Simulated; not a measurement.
**SrHg under compression and expansion**

```cif
data_structure
_symmetry_space_group_name_H-M 'P 1'
_symmetry_Int_Tables_number 1
_cell_length_a 3.9550
_cell_length_b 3.9550
_cell_length_c 3.9550
_cell_angle_alpha 90.000
_cell_angle_beta 90.000
_cell_angle_gamma 90.000
_cell_volume 61.86
loop_
_atom_site_label
_atom_site_type_symbol
_atom_site_fract_x
_atom_site_fract_y
_atom_site_fract_z
_atom_site_occupancy
Sr1 Sr 0.50000 0.50000 0.50000 1
Hg1 Hg 0.00000 0.00000 0.00000 1
```

The runs use the primitive cell with vectors (3.955, 0.000, 0.000), (0.000, 3.955, 0.000), (0.000, 0.000, 3.955) Å, to which the k mesh refers.

The conventional cell has a = 3.955 Å, b = 3.955 Å, c = 3.955 Å, α = 90.00°, β = 90.00°, γ = 90.00°. Sr (atom 1) is surrounded by 8 Hg at 3.43 Å. Hg (atom 2) is surrounded by 8 Sr at 3.43 Å.

The cell is COD entry 1523313, as deposited and not checked against the literature; nothing was relaxed.

No spin–orbit coupling, which matters for the heavy atoms here.

Methods: DFT, PBEsol, all-electron LAPW, scalar-relativistic; DFT, PBEsol, PAW with the program's default frozen-core files, scalar-relativistic.

For LAPW: a Γ-centred 8×8×8 k mesh, Fermi–Dirac smearing of 0.08 eV, basis error target 1 meV/atom, no spin polarisation. PAW takes a cutoff of 420 eV at this cell (files made with PBE, cores remade for this functional). The runs share mesh, smearing and spin set-up. Plane-wave (PAW) pressures include the program's estimate of the Pulay term.

The cell above is scaled evenly, with fractional coordinates and shape held.

```json
{"V/V(cell)": "0.9400", "V (Å³/atom)": "29.076", "P, LAPW (GPa)": "1.16", "P, PAW (GPa)": "1.16", "free energy over the lowest listed, PAW (meV/atom)": "3.0"}
{"V/V(cell)": "0.9600", "V (Å³/atom)": "29.695", "P, LAPW (GPa)": "?", "P, PAW (GPa)": "?", "free energy over the lowest listed, PAW (meV/atom)": "?"}
{"V/V(cell)": "0.9800", "V (Å³/atom)": "30.313", "P, LAPW (GPa)": "-0.32", "P, PAW (GPa)": "-0.32", "free energy over the lowest listed, PAW (meV/atom)": "0.0"}
{"V/V(cell)": "0.9900", "V (Å³/atom)": "30.623", "P, LAPW (GPa)": "-0.63", "P, PAW (GPa)": "-0.63", "free energy over the lowest listed, PAW (meV/atom)": "0.9"}
{"V/V(cell)": "1.0000", "V (Å³/atom)": "30.932", "P, LAPW (GPa)": "-0.93", "P, PAW (GPa)": "-0.93", "free energy over the lowest listed, PAW (meV/atom)": "2.4"}
{"V/V(cell)": "1.0100", "V (Å³/atom)": "31.241", "P, LAPW (GPa)": "-1.21", "P, PAW (GPa)": "-1.21", "free energy over the lowest listed, PAW (meV/atom)": "4.5"}
{"V/V(cell)": "1.0200", "V (Å³/atom)": "31.551", "P, LAPW (GPa)": "-1.47", "P, PAW (GPa)": "-1.47", "free energy over the lowest listed, PAW (meV/atom)": "7.1"}
{"V/V(cell)": "1.0400", "V (Å³/atom)": "32.169", "P, LAPW (GPa)": "-1.95", "P, PAW (GPa)": "-1.95", "free energy over the lowest listed, PAW (meV/atom)": "13.7"}
{"V/V(cell)": "1.0600", "V (Å³/atom)": "32.788", "P, LAPW (GPa)": "-2.37", "P, PAW (GPa)": "-2.37", "free energy over the lowest listed, PAW (meV/atom)": "22.1"}
```

Task: Fill in the row V/V(cell) = 0.9600.

Result: P, LAPW (GPa) = 0.38, P, PAW (GPa) = 0.38, free energy over the lowest listed, PAW (meV/atom) = 0.1.

Task: What do Birch–Murnaghan fits to the pressures give?

Result: LAPW: V0 = 30.02 Å³/atom, B0 = 34 GPa, B0′ = 5.0; PAW: V0 = 30.02 Å³/atom, B0 = 34 GPa, B0′ = 5.0.

PAW's V0 lies 0.00 % from the all-electron value and its B0 -0.1 %. Symmetry fixes shape and coordinates here, so this is the relaxed modulus.

Cost: 18 timed runs behind this (inputs of 2 atoms) took 4.5 to 27 s of wall time each (median 14 s), on one thread of Arm Neoverse V2. Launch command: `dft run input.yaml --threads 1 --pin off --max-ram 3072MiB --backend cpu --events-out ev --progress --plain --runs-dir out`. The hosts were shared, and the program was a development build.
